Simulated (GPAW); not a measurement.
The system is CsAu.

```
Au Cs
1.0
     4.25800    0.00000    0.00000
     0.00000    4.25800    0.00000
     0.00000    0.00000    4.25800
Au Cs
1 1
Direct
  0.00000 0.00000 0.00000
  0.50000 0.50000 0.50000
```

Base run:

```yaml
Program: GPAW 26.7.0
Functional: PBEsol
Potentials_or_basis: PAW data sets generated in the run's folder for this functional
Cutoff: 600 eV
Basis: pw
k_mesh: 6 × 6 × 6
Occupations: fermi-dirac, width 0.05 eV
Spin: no spin polarisation
Hubbard_terms: Au d U = 6 eV
```

Its results: band gap on the k mesh 0.36 eV, indirect (least direct gap 1.02 eV); pressure -0.2 GPa.

Task: The run is repeated on the same cell with these changes: hubbard terms from Au d U = 6 eV to none. What comes out?

Result: Band gap on the k mesh 0.83 eV, indirect (least direct gap 1.46 eV); pressure -0.7 GPa.

Caveats: with these Cu and Au data sets, volumes or pressures lay over 1.5 % or 2 GPa off other programs in two to four cells of ten; spin-orbit coupling is left out, which moves the levels of the heavy elements; the U is typed as a test and isn't derived for this compound (some runs).

Wall-clock times with 2 atoms in the input: PBEsol+U band structure, 89 s; PBEsol band structure, 92 s. They ran on one thread of Arm Neoverse V1. The times give a sense of scale, and aren't a controlled comparison. The hosts were shared with other jobs, which can slow a run.
